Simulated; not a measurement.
## Ta₂C as a strained film

All numbers below come from DFT PBEsol, scalar-relativistic, plane waves, PAW. Run with 420 eV cutoff, 18×18×10 k-mesh, Gaussian smearing of 0.10 eV, no spin polarisation.

Starting point, cell and atoms relaxed:

```
Ta C
1.0
     3.09530    0.00000    0.00000
    -1.54765    2.68061    0.00000
     0.00000    0.00000    4.92108
Ta C
2 1
Direct
  0.33333 0.66667 0.25288
  0.66667 0.33333 0.74712
  0.00000 0.00000 0.00000
```

The a-b plane is strained alike in both directions, as on a substrate, while c and the atoms relax within the symmetry that the strain leaves. Stress is positive in compression; energies are free energies at the smearing used, per atom. In a metal the modulus and the response of c depend on the k mesh and the smearing, and in simple metals such as Al they can be off by tens of per cent.

Spin–orbit coupling is left out, which can shift energies with elements as heavy as these.

```tsv
strain (%)	c (Å)	σ in plane (GPa)	ΔE (meV/atom)
-3.0	5.0085	19.44	47.00
-2.0	4.9791	12.41	20.32
-1.0	4.9499	5.93	4.92
+0.0	4.9211	-0.03	0.00
+1.0	4.8938	-5.60	4.88
+2.0	4.8664	-10.67	18.86
+3.0	4.8393	-15.30	41.23
```

Question: Get the biaxial modulus twice, from the stresses and from the energies of the innermost pair.

Answer: From stress: M = −Δσ/Δε = (5.93 − (-5.60)) / 0.020 = 577 GPa. Two in-plane directions each store σε/2, so the energy density is Mε²: M = (mean ΔE)/(V ε²) = 4.90 meV / (13.611 Å³ × 0.010²) × 0.16022 GPa Å³/meV = 577 GPa. The two agree.

Question: How well does Mε², with M from the stresses, predict the outermost points?

Answer: 44.1 meV predicted against 47.0 computed at -3.0 %; 44.1 meV predicted against 41.2 computed at +3.0 %. Compression costs more than stretching, the usual sign of bonds that stiffen as they shorten.

Question: How does c respond, and up to what thickness can a film with 1 % or 2 % misfit stay coherent on a thick substrate?

Answer: c answers with ε_c = −0.57 ε. In an isotropic solid that ratio is 2ν/(1 − ν), so ν = r/(2 + r) = 0.22. A film of thickness h stores Mε²h per area, 57.7 mJ/m² per nm at 1 %. The Matthews–Blakeslee balance for pure edge misfit dislocations, h = b/(8πf(1 + ν)) × (ln(h/b) + 1), with b taken as the in-plane vector a = 3.10 Å, solved by iteration, gives 3.4 nm at f = 1 % and 1.2 nm at 2 %. This is an isotropic estimate in which the moduli cancel; the real Burgers vector, glide system, anisotropy and slow kinetics can shift it by a factor of a few, mostly upward.

Cost: 7 runs of about 8.2 core-minutes in all, on Arm Neoverse V1 (shared hosts).